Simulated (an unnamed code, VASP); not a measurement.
**One calculation of ScHO2, two programs**

Contents of INCAR:

```
  PREC = Accurate
  ENCUT = 520
  EDIFF = 1E-7
  ISMEAR = -1
  SIGMA = 0.05
  LREAL = False
  LASPH = True
  NELM = 80
  ALGO = Normal
  ISIF = 2
  LWAVE = False
  LCHARG = False
  GGA = PE
  NBANDS = 34
```

The input KPOINTS:

```
regular mesh
0
Gamma
  8 7 4
```

File POSCAR:

```
ScHO2
1.0
    3.4019080000      0.0000000000      0.0000000000
    0.6027560000      3.8103300000      0.0000000000
    1.0441050000      0.3434470000      7.0871870000
Sc O H
2 4 2
Direct
    0.4345550000      0.8068050000      0.3063680000
    0.5888210000      0.1878450000      0.6835640000
    0.9575560000      0.8478570000      0.1633240000
    0.0586020000      0.1593440000      0.8411560000
    0.7057740000      0.7049190000      0.5722970000
    0.2844590000      0.2920350000      0.4312430000
    0.0199170000      0.0308070000      0.9756270000
    0.0285710000      0.4724810000      0.4869340000
```

The input input.yaml:

```yaml
crystal:
  lattice:
    - [3.401908, 0.0, 0.0]
    - [0.602756, 3.81033, 0.0]
    - [1.044105, 0.343447, 7.087187]
  atoms:
    - { symbol: Sc, position: [0.434555, 0.806805, 0.306368] }
    - { symbol: Sc, position: [0.588821, 0.187845, 0.683564] }
    - { symbol: O, position: [0.957556, 0.847857, 0.163324] }
    - { symbol: O, position: [0.058602, 0.159344, 0.841156] }
    - { symbol: O, position: [0.705774, 0.704919, 0.572297] }
    - { symbol: O, position: [0.284459, 0.292035, 0.431243] }
    - { symbol: H, position: [0.019917, 0.030807, 0.975627] }
    - { symbol: H, position: [0.028571, 0.472481, 0.486934] }
hamiltonian:
  xc: pbe
  pseudopotentials: { kind: paw }
kpoints:
  mp_grid: { grid: [8, 7, 4] }
scf:
  occupations: { method: fermi_dirac, width: 0.05 }
output:
  forces: true
  stress: true
  eigenvalues: true
```

The cell comes from a database or a generator and needn't be the stable form of this composition.

Alike in both runs: task single point; functional PBE; k mesh 8 × 7 × 4; occupations fermi-dirac, width 0.05 eV; no spin polarisation.

|  | VASP | unnamed code |
| --- | --- | --- |
| version | VASP 6.6.1 | unnamed code |
| potentials or method | VASP PAW PBE potentials, release 64 (Sc_sv, O, H) | unnamed-code PAW |
| plane-wave cutoff (eV) | 520 | 420 |
| valence electrons in the cell | 48 | 48 |

VASP gave:

```
gap on the k mesh at the Fermi level (eV)       : 4.48
least direct gap on the mesh (eV)               : 4.52
pressure (GPa)                                  : 0.8
largest component of the traceless stress (GPa) : 0.34
rms of the force components (eV/Å)              : 0.050
```

Which values does the unnamed code return?

gap on the k mesh at the Fermi level (eV): 4.49; least direct gap on the mesh (eV): 4.54; pressure (GPa): 0.1; largest component of the traceless stress (GPa): 0.31; rms of the force components (eV/Å): 0.059.

Atom by atom the forces differ by 0.038 eV/Å (rms over components).

Caveats: an odd mesh through Γ misses points on the zone boundary, where band edges often lie (VASP); odd divisions of the mesh miss points on the zone boundary, where band edges often lie, so the gap on the mesh can be too wide (unnamed code); the pressure holds a Pulay correction of +0.6 GPa for the finite cutoff (unnamed code). Expect the measured gap to be larger: semilocal functionals such as PBE lack the derivative discontinuity.

Time and hardware:

|  | VASP | unnamed code |
| --- | --- | --- |
| wall time | not given | 5.8 s |
| run on | 1 core | 4 threads |
| processor | Intel Xeon Platinum 8488C (Sapphire Rapids) | Arm Neoverse V2 |
| launch command | `mpirun -np 1 vasp_std > vasp.out` | `dft run input.yaml --threads 4 --pin off --max-ram 10240MiB --backend cpu --events-out ev --progress --plain --runs-dir out` |

Each run was timed once on a shared host, so it is rough. A run may also have computed things that aren't shown. The unnamed code was a development build. These times show the scale of the cost.
